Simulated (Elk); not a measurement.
HfS₂ with the speed of light scaled

```
CELL_PARAMETERS angstrom
3.63966 0.00000 0.00000
-1.81983 3.15204 0.00000
0.00000 0.00000 6.05556
ATOMIC_POSITIONS crystal
Hf 0.00000 0.00000 0.00000
S 0.66667 0.33333 0.76395
S 0.33333 0.66667 0.23605
```

The cell is Materials Project entry mp-985829, used as a structure alone.

All numbers are PBE results (scalar-relativistic) from Elk 11.2.3 (with local patches), with a Γ-centred 10×10×5 k mesh, Fermi–Dirac smearing of 0.054 eV, R·Kmax = 7.5, lmax = 8, sphere radii Hf 2.55, S 2.00 bohr, no spin polarisation. Methods: all-electron APW+lo with Dirac cores.

Spin–orbit coupling is left out of the bands (the Dirac cores keep it), which matters for the heavy atoms. The Elk basis is close to the shipped one, so empty levels can be off by a tenth of an eV or more.

The speed of light is multiplied by the factor in the first column at a fixed cell: 100 is the non-relativistic limit, and factors under 1 make relativity stronger than in nature. Core levels are depths below the Fermi level (valence top where gapped); d and s states are counted within 12 eV under the Fermi level.

| c/c0 | gap (eV) | Hf 4s (eV) | Hf 4p splitting (eV) | centre of filled d (eV) | filled s in the sphere (e) | sphere electrons − Z, Hf |
| --- | --- | --- | --- | --- | --- | --- |
| 1 | 1.17 | 506.7 | 58.46 | -3.35 | 0.21 | -2.266 |
| 1.5 | 1.08 | 459.0 | 22.90 | -3.36 | 0.17 | ? |
| 5 | 1.00 | 430.0 | 1.89 | -3.42 | 0.15 | -2.238 |
| 100 | 0.99 | 427.3 | 0.00 | -3.42 | 0.15 | -2.236 |

**Question.** Fill in "sphere electrons − Z, Hf" for the row "1.5".

**Answer.** -2.254.

**Question.** One more run gave gap (eV) = 1.13, Hf 4s (eV) = 484.5, Hf 4p splitting (eV) = 41.74, centre of filled d (eV) = -3.34, filled s in the sphere (e) = 0.19, sphere electrons − Z, Hf = -2.263. By which factor was the speed of light scaled?

**Answer.** 1.15. The s level of the table deepens steadily as c falls, which places it among the rows.

**Question.** How does the Hf 4p splitting scale with c?

**Answer.** From c/c0 = 1 to 5 it falls from 58.46 to 1.89 eV, a power of c^-2.13. First-order theory gives c^−2; the excess comes from higher orders in (Z/c)², which pull the p1/2 state in.

Time and hardware: 5 timed runs behind this (inputs of 3 atoms) needed 60 to 65 s of wall time each (median 62 s), on one thread of Arm Neoverse V2. Launch command: `OMP_NUM_THREADS=1 elk`. The hosts were shared, so the times are rough.
